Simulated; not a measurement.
# Relaxing CrWN2

Theory: DFT PBE, scalar-relativistic, plane waves, PAW. (420 eV cutoff, 8×8×8 k-mesh, Gaussian smearing of 0.10 eV, collinear spin)

What was changed: 2 of 4 Cr sites taken by W, cell and atoms relaxed.

Spin-orbit coupling is left out, which matters for the bands and energies of heavy elements.

Command:

```bash
dft run input.yaml --threads 1 --pin off --max-ram 2560MiB --backend cpu --events-out ev --progress --plain --runs-dir out
```

Input:

```yaml
crystal:
  lattice:
    - [4.249418163, 0.0, 0.0]
    - [0.0, -4.249418163, 0.0]
    - [0.0, 0.0, -4.249418163]
  atoms:
    - { symbol: Cr, position: [0.0, 1.0, 1.0], spin: 2.34 }
    - { symbol: W, position: [0.5, 0.5, 1.0] }
    - { symbol: W, position: [0.5, 1.0, 0.5] }
    - { symbol: Cr, position: [0.0, 0.5, 0.5], spin: 2.34 }
    - { symbol: "N", position: [0.5, 0.0, 0.0] }
    - { symbol: "N", position: [0.0, 0.5, 0.0] }
    - { symbol: "N", position: [0.0, 0.0, 0.5] }
    - { symbol: "N", position: [0.5, 0.5, 0.5] }
basis:
  ecutwfc: 420
kpoints:
  mp_grid: { grid: [8, 8, 8] }
hamiltonian:
  xc: pbe
scf:
  occupations: { method: gaussian, width: 0.1 }
output:
  forces: true
  stress: true
  eigenvalues: true
  populations: true
magnetization:
  spin_polarized: true
relax:
  adjacent_minimum: "off"
  f_tol: 0.015
  max_steps: 60
  cell: { stress_tol: 0.15 }
```

F is the free energy. Steps run on the plane waves of an earlier cell, but the last one, and at times one on the way, on a freshly chosen basis, so a repeated geometry can differ a little in energy.

Steps:

```csv
step,F − F(1) (eV),largest force component (eV/Å),V (Å³/atom),P (GPa)
1,0.0000,0.000,9.592,2.87
2,-0.0183,0.000,9.673,0.23
3,-0.0274,0.000,9.691,-0.31
4,-0.0280,0.000,9.682,0.01
5,-0.0308,0.000,9.682,0.06
```

Relaxed structure:

```yaml
crystal:
  lattice:
    - [4.20400, 0.00000, 0.00000]
    - [0.00000, -4.29225, 0.00000]
    - [0.00000, 0.00000, -4.29225]
  atoms:
    - { symbol: Cr, position: [0.00000, 0.00000, 0.00000] }
    - { symbol: W, position: [0.50000, 0.50000, 0.00000] }
    - { symbol: W, position: [0.50000, 0.00000, 0.50000] }
    - { symbol: Cr, position: [0.00000, 0.50000, 0.50000] }
    - { symbol: N, position: [0.50000, 0.00000, 0.00000] }
    - { symbol: N, position: [0.00000, 0.50000, 0.00000] }
    - { symbol: N, position: [0.00000, 0.00000, 0.50000] }
    - { symbol: N, position: [0.50000, 0.50000, 0.50000] }
```

It takes space group P4/mmm (No. 123, tetragonal). The conventional cell has a = 3.035 Å, b = 3.035 Å, c = 4.204 Å, α = 90.00°, β = 90.00°, γ = 90.00°. Cr (site symmetry 4/mmm) is surrounded by 6 N at 2.10 to 2.15 Å. W (site symmetry 4/mmm) is surrounded by 6 N at 2.10 to 2.15 Å. Around N (site symmetry 4/mmm) lie 2 Cr at 2.10 Å and 4 W at 2.15 Å. Around N (site symmetry 4/mmm) lie 2 W at 2.10 Å and 4 Cr at 2.15 Å.

The run converged. The run took 4.6 min on 1 thread of Intel(R) Xeon(R) Platinum 8259CL CPU @ 2.50GHz (Skylake/Cascade Lake), on a shared host, peak memory 0.74 GiB.